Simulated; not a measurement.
Input and command of a calculation (plane waves; scalar-relativistic PAW potentials unless the input names others):

```yaml
crystal:
  lattice:
    - [4.0529246444, 0.0, 0.0185555929]
    - [0.0, 4.0529671209, 0.0]
    - [-2.0172415706, 0.0, 2.0146121819]
  atoms:
    - { symbol: Al, position: [0.0, 0.0, 0.0] }
    - { symbol: Al, position: [0.5, 0.5, 0.0] }
basis:
  ecutwfc: 420
kpoints:
  mp_grid: { grid: [9, 9, 17] }
hamiltonian:
  xc: pbe
scf:
  occupations: { method: gaussian, width: 0.1 }
  max_iter: 75
output:
  forces: true
  eigenvalues: true
  stress: true
ecutwfc: 60
```

```bash
dft run input.yaml --threads 4 --pin off --max-ram 8192MiB --backend cpu --events-out ev --progress --plain --runs-dir out
```

Question: What is wrong with this input?

Answer: The program refuses it, because of a keyword of another program (ecutwfc: not typed → 60). Without that key it is accepted.

Abridged log:
```
Error: YAML parse error: error: line 22 column 1: unknown field `ecutwfc`, expected one of crystal, accuracy, basis, kpoints, hamiltonian, magnetization, projection, total_charge, correlation, batch, efield, external_charges, scf, relax, neb, saddle, md, ramp, phonons, dielectric, real_time, elastic, magnetic_configurations, gw, evaluate, workflow, output, checkpoint, execution
  --> <input>:22:1
   |
20 |   eigenvalues: true
21 |   stress: true
22 | ecutwfc: 60
   | ^ unknown field `ecutwfc`, expected one of crystal, accuracy, basis, kpoints, hamiltonian, magnetization, projection, total_charge, correlation, batch, efield, external_charges, scf, relax, neb, saddle, md, ramp, phonons, dielectric, real_time, elastic, magnetic_configurations, gw, evaluate, workflow, output, checkpoint, execution
```